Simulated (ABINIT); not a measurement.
Crystal: Li2O.

```xyz
3
Lattice="0.0000 2.3269 2.3269 2.3269 0.0000 2.3269 2.3269 2.3269 0.0000" Properties=species:S:1:pos:R:3 pbc="T T T"
O     0.0000    0.0000    0.0000
Li    1.1634    1.1634    1.1634
Li    3.4903    3.4903    3.4903
```

The cell comes from a database or a generator and needn't be the stable form of this composition.

Program: ABINIT 10.8.3 (patched build). Alike in all runs: no spin polarisation; cell as given; smearing fermi-dirac 0.05 eV. Hardware: 1 thread of Arm Neoverse V1, on a shared host.

Task: Order these runs on this cell by their wall time, lowest first.
A. task band structure; level BLYP; potentials or basis JTH PAW PBE v2.0; k mesh 10 × 10 × 10; cutoff (eV) 626; fine-grid cutoff 1224.51 eV
B. task single point; level PBEsol; potentials or basis JTH PAW PBE v2.0; k mesh 8 × 8 × 8; cutoff (eV) 626; fine-grid cutoff 1224.51 eV
C. task band structure; level PBE; potentials or basis PseudoDojo NC SR PBE v0.4.1 standard; k mesh 10 × 10 × 10; cutoff (eV) 1143
D. task single point; level LDA; potentials or basis JTH PAW LDA v2.0; k mesh 6 × 6 × 6; cutoff (eV) 626; fine-grid cutoff 1224.51 eV

Result: D (5.3 s), B (19 s), A (41 s), C (90 s).
